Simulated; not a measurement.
Run this with the DFT code, driven from Python and show what comes out.

`convert.py`:
```python
"""Chain to YAML and back, for Sr2MnGaO5F."""

from pathlib import Path

import dft as az

FUNCTIONAL = "pbesol"
SMEARING = "Fermi-Dirac"
SIGMA = 0.1
MESH = (6, 6, 3)


def main() -> None:
    system = (
        az.Lattice.of((3.882321, 0.0, 0.0), (0.0, 4.020422, 0.0), (0.0, 0.0, 7.793223))
        .atom("Sr", (0.5, 0.5, 0.763754))
        .atom("Sr", (0.5, 0.5, 0.236246))
        .atom("Mn", (0.0, 0.0, 0.0))
        .atom("Ga", (0.0, 0.0, 0.5))
        .atom("O", (0.5, 0.0, 0.0))
        .atom("O", (0.0, 0.5, 0.0))
        .atom("O", (0.0, 0.0, 0.751216))
        .atom("O", (0.0, 0.0, 0.248784))
        .atom("O", (0.5, 0.0, 0.5))
        .atom("F", (0.0, 0.5, 0.5))
        .moments(Mn=4)
    )

    job = system.calculation()
    job = job.functional(FUNCTIONAL)
    job = job.basis(35 * az.Ry)
    job = job.occupations(SMEARING, width=SIGMA).spin(az.SpinTreatment.COLLINEAR)
    job = job.kpoints(*MESH)
    job = job.phonons("fd", supercell=2, temperatures=(0, 800, 100))
    Path("written.yaml").write_text(job.to_yaml())
    back = az.Calculation.from_yaml("written.yaml")
    print(back.to_python())
    print("same input:", back.to_yaml() == job.to_yaml())


if __name__ == "__main__":
    main()
```

Output of `python convert.py`:
```text
(
    az.Lattice.of(((3.882321, 0.0, 0.0), (0.0, 4.020422, 0.0), (0.0, 0.0, 7.793223)))
    .atom("Sr", (0.5, 0.5, 0.763754))
    .atom("Sr", (0.5, 0.5, 0.236246))
    .atom("Mn", (0.0, 0.0, 0.0))
    .atom("Ga", (0.0, 0.0, 0.5))
    .atom("O", (0.5, 0.0, 0.0))
    .atom("O", (0.0, 0.5, 0.0))
    .atom("O", (0.0, 0.0, 0.751216))
    .atom("O", (0.0, 0.0, 0.248784))
    .atom("O", (0.5, 0.0, 0.5))
    .atom("F", (0.0, 0.5, 0.5))
    .moments({"Mn": 4.0})
    .calculation()
    .basis(cutoff=476.19925930478996)
    .kpoints(6, 6, 3)
    .functional("pbesol")
    .spin("collinear")
    .occupations(method="fermi_dirac", width=0.1)
    .phonons(method="fd", supercell=(2, 2, 2), temperatures=(0.0, 800.0, 100.0))
)

same input: True
```

`written.yaml`, as written:
```yaml
crystal:
  lattice:
    - [3.882321, 0.0, 0.0]
    - [0.0, 4.020422, 0.0]
    - [0.0, 0.0, 7.793223]
  atoms:
    - { symbol: Sr, position: [0.5, 0.5, 0.763754] }
    - { symbol: Sr, position: [0.5, 0.5, 0.236246] }
    - { symbol: Mn, position: [0.0, 0.0, 0.0] }
    - { symbol: Ga, position: [0.0, 0.0, 0.5] }
    - { symbol: O, position: [0.5, 0.0, 0.0] }
    - { symbol: O, position: [0.0, 0.5, 0.0] }
    - { symbol: O, position: [0.0, 0.0, 0.751216] }
    - { symbol: O, position: [0.0, 0.0, 0.248784] }
    - { symbol: O, position: [0.5, 0.0, 0.5] }
    - { symbol: F, position: [0.0, 0.5, 0.5] }
basis:
  ecutwfc: 476.19925930478996
kpoints:
  mp_grid:
    grid: [6, 6, 3]
hamiltonian:
  xc: pbesol
magnetization:
  spin_polarized: true
  per_species:
    Mn: 4.0
scf:
  occupations:
    method: fermi_dirac
    width: 0.1
phonons:
  method: fd
  supercell: [2, 2, 2]
  temperatures:
    t_min: 0.0
    t_max: 800.0
    t_step: 100.0
```

The input is only written out: it wasn't run, and its settings aren't tested. The structure comes from a database and needn't be a stable phase.

Run time: the run behind this (10 atoms in its input) took 0.5 s of wall time on one thread of Arm Neoverse N1. The host was shared, and the program was a development build.
